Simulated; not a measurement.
InRh: energy above lowest point against volume scale

Results calculated with an electronic-structure code, not measured. Free energy against uniform scaling of the volume at fixed shape and fractions; periodic cell, basis, potentials, k mesh and filling as listed.

The cell before it is scaled or strained (space group Pm-3m, No. 221):
```
InRh
1.0
      3.1960     0.0000     0.0000
      0.0000     3.1960     0.0000
      0.0000     0.0000     3.1960
In Rh
1 1
Direct
  0.50000 0.50000 0.50000
  0.00000 0.00000 0.00000
```

Settings of every row: functional PBE; dispersion none; potentials PAW; wave cutoff 550 eV; density cutoff 2200 eV; k mesh 7x7x7; k shift 0x0x0; occupations gaussian; smearing width 0.1 eV; spin none.

Limits: coarse k mesh, up to 40 meV an atom off.

```
row  volume scale  V (Å³/atom)  energy above lowest point (meV/atom)
  1          0.92       15.017                                 132.7
  2        0.9467       15.453                                  74.9
  3        0.9733       15.887                                     ?
  4             1       16.323                                    11
  5        1.0267       16.758                                     0
  6        1.0533       17.193                                   0.3
  7          1.08       17.628                                  10.3
```

Question: what energy above lowest point should row 3 give?

Worked fit of energy above lowest point. Take u = (V_r/V)^(2/3) − 1 with V_r = 16.541 Å³ an atom, which is twice the finite (Eulerian) strain; such expansions in the strain, on which the Birch-Murnaghan equation of state is built, carry the rest volume and the bulk modulus. The shown rows have u = 0.06656, 0.0464, 0.00888, -0.00865, -0.02544, -0.04154. Least squares give energy above lowest point = 3.97 + 623.6 × u + 19071 × u² + 9294 × u³ meV/atom; a parabola predicts inner rows, each left out in turn, worse (root mean square 0.45 against 0.028 meV/atom). All shown rows lie on it to the printed digit. Its lowest point lies at u = -0.0165, or V = 16.96 Å³ an atom, and the curvature there gives the bulk modulus at fixed shape and fractions, B = (4/9)(1 + u)² E″(u)/V = 151 GPa. The withheld row has u = 0.02726, so the fit gives 3.97 + 623.6 × (0.02726) + 19071 × (0.02726)² + 9294 × (0.02726)³ = 35.3 meV/atom.

The calculation gave 35.2 meV/atom. The fit lies 0.1 meV/atom (0.075 % of the column's range) above it, one unit of the last digit.

Timing: 7 timed runs behind this (inputs of 2 atoms) took 0.89 to 1.4 s of wall time each (median 1.4 s), on one thread of AMD EPYC 7R43 (Zen 3). The hosts were shared, and the program was a development build.
